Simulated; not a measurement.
CuO:

```
CELL_PARAMETERS angstrom
0.00000 -2.11656 -2.11656
-2.11656 0.00000 -2.11656
2.11656 2.11656 -4.23312
ATOMIC_POSITIONS crystal
Cu 0.50389 0.47699 0.48801
Cu 0.00389 0.97699 0.98801
O 0.74611 0.77301 0.76199
O 0.24611 0.27301 0.26199
```

The cell comes from a database or a generator and needn't be the stable form of this composition.

The cell isn't the ideal one: all O atoms moved 0.2 Å in one direction.

Program: an electronic-structure code. Alike in all runs: task projected density of states; potentials or basis built-in PAW; no spin polarisation; cell all O atoms moved 0.2 Å in one direction; k mesh 10 × 10 × 6; cutoff (eV) 420; smearing fermi-dirac 0.05 eV.

**Question.** Order these runs on this cell by their pressure, lowest first.
A. level PBE+U; U Cu d U = 5 eV; hubbard projectors ortho-atomic (the default); double counting fll (the default)
B. level PBE+U; U Cu d U = 8 eV; hubbard projectors ortho-atomic (the default); double counting fll (the default)
C. level PBE

**Answer.** C (5.6 GPa), A (8.2 GPa), B (10.7 GPa).

Caveats: the run has no spin polarisation; forces of over 1 eV/Å show positions far from the minimum, so gaps and moduli don't describe the material at rest; U without spin polarisation on a metal has little footing (some runs); semilocal functionals often make such compounds metallic where correlation or magnetic order opens a gap, which also shifts bond lengths (some runs).

Run times: 3 timed runs behind this (inputs of 4 atoms) took 69 to 81 s of wall time each, on 2 threads of Arm Neoverse V2. Launch command: `dft run input.yaml --threads 2 --pin off --max-ram 5632MiB --backend cpu --events-out ev --progress --plain --runs-dir out`. The hosts were shared, so the times are rough. The program was a development build.
